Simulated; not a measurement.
I need a convergence test of the plane-wave cutoff of ZrN, space group P-3m1. Use the Python package of the program (0.2.0). Settings (first run): PBEsol, PAW, cutoff 250 eV, 8×8×4 k-points, Gaussian smearing of 0.1 eV. The script varies cutoff (eV): 250, 300, 350, 400.

```
Zr N
1.0
     3.20902    0.00000    0.00000
    -1.60451    2.77909    0.00000
     0.00000    0.00000    5.51692
Zr N
2 2
Direct
  0.66667 0.33333 0.74527
  0.33333 0.66667 0.25473
  0.00000 0.00000 0.00000
  0.00000 0.00000 0.50000
```

`zrn_ecut.py`:
```python
"""Convergence of ZrN with the plane-wave cutoff."""

import logging
import sys

import dft as az
from tabulate import tabulate

logging.basicConfig(stream=sys.stdout, format="%(name)s: %(message)s")
logger = logging.getLogger("run")
logger.setLevel(logging.INFO)

structure = (
    az.Lattice.from_parameters(3.209022, 3.209022, 5.516919, alpha=90, beta=90, gamma=120)
    .space_group(164)
    .atom("Zr", (2 / 3, 1 / 3, 0.74527))
    .atom("N", (0.0, 0.0, 0.0))
    .atom("N", (0.0, 0.0, 0.5))
)

calculation = structure.calculation()
calculation = calculation.functional("pbesol").kpoints(8, 8, 4)
calculation = calculation.occupations("gaussian", width=0.1)

rows = []
for value in [250, 300, 350, 400]:
    r = calculation.basis(value).run().report
    rows.append((value, r["free_energy_ev"] / len(r["lattice"]["sites"]), r["n_iterations"], r["n_pw"]))

print(tabulate(rows, headers=["cutoff (eV)", "F/atom (eV)", "iterations", "plane waves"], floatfmt=".4f", tablefmt="simple"))

# differences from the last row
for row in rows[:-1]:
    shift = 1000 * (row[1] - rows[-1][1])
    logger.info(f"{row[0]}: {shift:+.2f} meV/atom" + ("  (within 5 meV)" if abs(shift) < 5 else ""))
```

```console
$ python zrn_ecut.py
DeckWarning: basis.ecutwfc = 250 eV is below the records' recommended 420 eV, and the density's cutoff is lower with it unless basis.ecutrho_ratio is high enough to keep the records' density cutoff: compare with a run at a higher cutoff
DeckWarning: basis.ecutwfc = 300 eV is below the records' recommended 420 eV, and the density's cutoff is lower with it unless basis.ecutrho_ratio is high enough to keep the records' density cutoff: compare with a run at a higher cutoff
DeckWarning: basis.ecutwfc = 350 eV is below the records' recommended 420 eV, and the density's cutoff is lower with it unless basis.ecutrho_ratio is high enough to keep the records' density cutoff: compare with a run at a higher cutoff
DeckWarning: basis.ecutwfc = 400 eV is below the records' recommended 420 eV, and the density's cutoff is lower with it unless basis.ecutrho_ratio is high enough to keep the records' density cutoff: compare with a run at a higher cutoff
  cutoff (eV)    F/atom (eV)    iterations    plane waves
-------------  -------------  ------------  -------------
          250     -2254.7599             8            405
          300     -2255.2666             8            585
          350     -2255.3884             7            713
          400     -2255.4139             7            893
run: 250: +654.04 meV/atom
run: 300: +147.34 meV/atom
run: 350: +25.54 meV/atom
```
(Warnings from the package without file and line.)

The run is spin-unpolarised. For a metal this k-point mesh is coarse: on a finer one energies can move by several to tens of meV an atom and pressures by half a GPa or more, differences at one mesh by less. This cell is a computed structure, which may not be the phase found in nature. Shifts are counted from the last row, which is itself no proven limit. Timing: 4.6 s on 1 thread of Arm Neoverse V2, on a shared host, peak memory 0.38 GiB.
